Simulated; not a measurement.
Set up this calculation, as the native input.

```yaml
Task: single point
Functional: PBE
Potentials_or_basis: built-in PAW
Cutoff: "420 eV (not typed: the program's choice for these potentials)"
k_mesh: 8 × 8 × 8
Occupations: gaussian, width 0.02 eV
Spin: no spin polarisation
```

Crystal: AlAs.

```
CELL_PARAMETERS angstrom
0.00000 2.83040 2.83040
2.83040 0.00000 2.83040
2.83040 2.83040 0.00000
ATOMIC_POSITIONS crystal
As 0.75000 0.75000 0.75000
Al 0.00000 0.00000 0.00000
```

These files were run (other wordings do the same):

input.yaml

```yaml
crystal:
  lattice:
    - [0.0, 2.8304, 2.8304]
    - [2.8304, 0.0, 2.8304]
    - [2.8304, 2.8304, 0.0]
  atoms:
    - { symbol: As, position: [0.75, 0.75, 0.75] }
    - { symbol: Al, position: [0.0, 0.0, 0.0] }
hamiltonian:
  xc: pbe
  pseudopotentials: { kind: paw }
kpoints:
  mp_grid: { grid: [8, 8, 8] }
scf:
  occupations: { method: gaussian, width: 0.02 }
output:
  forces: true
  stress: true
  eigenvalues: true
```

Potentials or basis: built-in PAW.

Command:

```console
$ dft run input.yaml --threads 2 --pin off --max-ram 5632MiB --backend cpu --events-out ev --progress --plain --runs-dir out
```

Results of the run:

| Item | Value |
| --- | --- |
| Pressure | 2.6 GPa |
| Band gap on the k mesh | 1.44 eV, indirect (least direct gap 2.05 eV) |

Wall time 3.2 s on 2 threads of Intel(R) Xeon(R) Processor @ 2.50GHz (Skylake/Cascade Lake), with other jobs on the host, peak memory 0.33 GiB.
